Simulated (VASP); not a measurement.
Input of a VASP 6.6.1 run:

INCAR

```
SYSTEM = YCl
ALGO = Fast ; DIPOL = 0.5 0.5 0.254
EDIFF = 1E-7 ; ENCUT = 520
GGA = PE ; IDIPOL = 3
ISIF = 2 ; ISMEAR = 0
IVDW = 12 ; LASPH = .True.
LCHARG = .False. ; LDIPOL = .True.
LREAL = .False. ; LWAVE = .False.
NBANDS = 26 ; NELM = 100
PREC = Accurate ; SIGMA = 0.1
```

The input KPOINTS:

```
k-points
0
Gamma
  9 9 1
  0 0 0
```

POSCAR

```
YCl
1.0
    3.6876373172      0.0000000000      0.0000000000
   -1.8438186586      3.1935875966      0.0000000000
    0.0000000000      0.0000000000     30.2242210662
Cl Y
2 2
Direct
    0.0000000000      0.0000000000      0.1488872117
    0.0000000000      0.0000000000      0.3593843001
    0.3333333333      0.6666666667      0.2073531718
    0.6666666667      0.3333333333      0.3009183400
```

Potentials or basis: VASP PAW PBE potentials, release 64 (Cl, Y_sv).

Command:

```sh
$ cat potpaw_PBE.64/Cl/POTCAR potpaw_PBE.64/Y_sv/POTCAR > POTCAR
$ mpirun -np 1 vasp_std > vasp.out
```

Q: What does it give for the band gap on the k mesh?

A: None (metal or under the smearing width).

Q: Estimate the largest force.

A: 0.006 eV/Å.

Q: Estimate the dispersion energy per atom.

A: -0.215 eV.

Forces on the atoms (eV/Å):
```
Cl   0.000  0.000 -0.002
Cl   0.000  0.000  0.002
Y    0.000  0.000  0.006
Y    0.000  0.000 -0.006
```

Time and hardware: the PBE+D3(BJ) single point behind this (4 atoms in its input) took 5.4 min on one MPI rank of Intel Xeon 6975P-C (Granite Rapids). The host was shared with other jobs, which can slow a run.
